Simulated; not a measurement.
## Ga2AsP: the effect of functional

The system is Ga2AsP.

```
CELL_PARAMETERS angstrom
1.93855 1.11922 6.33053
-1.93855 1.11922 6.33053
0.00000 -2.23845 6.33053
ATOMIC_POSITIONS crystal
As 0.87507 0.87507 0.87507
Ga 0.49751 0.49751 0.49751
Ga 0.00244 0.00244 0.00244
P 0.37498 0.37498 0.37498
```

The cell comes from a database or a generator and needn't be the stable form of this composition.

The cell isn't the ideal one: volume scaled by 0.96.

Alike in all runs:

```yaml
Program: an electronic-structure code
Task: single point
Potentials_or_basis: built-in PAW
k_mesh: 8 × 8 × 8
Occupations: fermi-dirac, width 0.05 eV
Spin: no spin polarisation
```

| functional | cutoff | gap on the mesh (eV) | pressure (GPa) | largest force (eV/Å) |
| --- | --- | --- | --- | --- |
| LDA | 420 eV (not typed: the program's choice for these potentials) | 1.08 | 0.6 | 0.04 |
| PBEsol | 420 eV (not typed: the program's choice for these potentials) | ? | ? | ? |
| r2SCAN | 500 eV (not typed: the program's choice for these potentials) | 1.63 | 3.6 | 0.05 |

Question: What does the run with functional PBEsol give?

Answer: gap on the mesh 1.18 eV; pressure 2.9 GPa; largest force 0.06 eV/Å.

Caveats: the PAW data sets come from PBE, with cores solved anew for the run's functional, which leaves a small shift of forces and pressure.

A k mesh can miss the band edges.

Runs at the PBE level aren't shown here.

Wall times with 4 atoms in the input: PBEsol single point, 7.9 s; LDA single point, 13 s; r2SCAN single point, 17 s. They ran on one thread of Intel Xeon at 2.3 GHz. Launch command: `dft run input.yaml --threads 1 --pin off --max-ram 3584MiB --backend cpu --events-out ev --progress --plain --runs-dir out`. This isn't a like-for-like benchmark. The hosts were shared, so the times are rough. The program was a development build.
